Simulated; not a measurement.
YbB6, 7 atoms in the cell. It takes space group Pm-3m (No. 221, cubic). The conventional cell has a = 4.144 Å, b = 4.144 Å, c = 4.144 Å, α = 90.00°, β = 90.00°, γ = 90.00°. Yb (site symmetry m-3m) is surrounded by 24 B at 3.05 Å. Around B (site symmetry 4mm) lie 5 B at 1.72 Å. 

- Program: an electronic-structure code
- Task: band structure
- Functional: PBEsol
- Potentials or basis: built-in PAW
- Cutoff: 420 eV (not typed: the program's choice for these potentials)
- k mesh: 7 × 7 × 7
- Occupations: fermi-dirac, width 0.05 eV
- Spin: collinear spin, ferromagnetic start
- Starting moments: [1.0, 0.0, 0.0, 0.0, 0.0, 0.0, 0.0] μB
- Path: [["G", "X", "M", "G", "R", "X"], ["M", "R"]]
- Points for each segment of the path: 10

Potentials or basis: built-in PAW.

Launch:

```bash
$ dft run input.yaml --threads 4 --pin off --max-ram 11264MiB --backend cpu --events-out ev --progress --plain --runs-dir out
```

Hardware: 4 threads of Intel(R) Xeon(R) Platinum 8375C CPU @ 2.90GHz (Ice Lake), on a shared host.

Problem. How long does it take, and how much memory?

Solution. Wall time 7.4 s on 4 threads of Intel(R) Xeon(R) Platinum 8375C CPU @ 2.90GHz (Ice Lake) (shared host), peak memory 0.5 GiB. Counts: scf iterations 15, plane waves 1357, k points 20, bands 38.
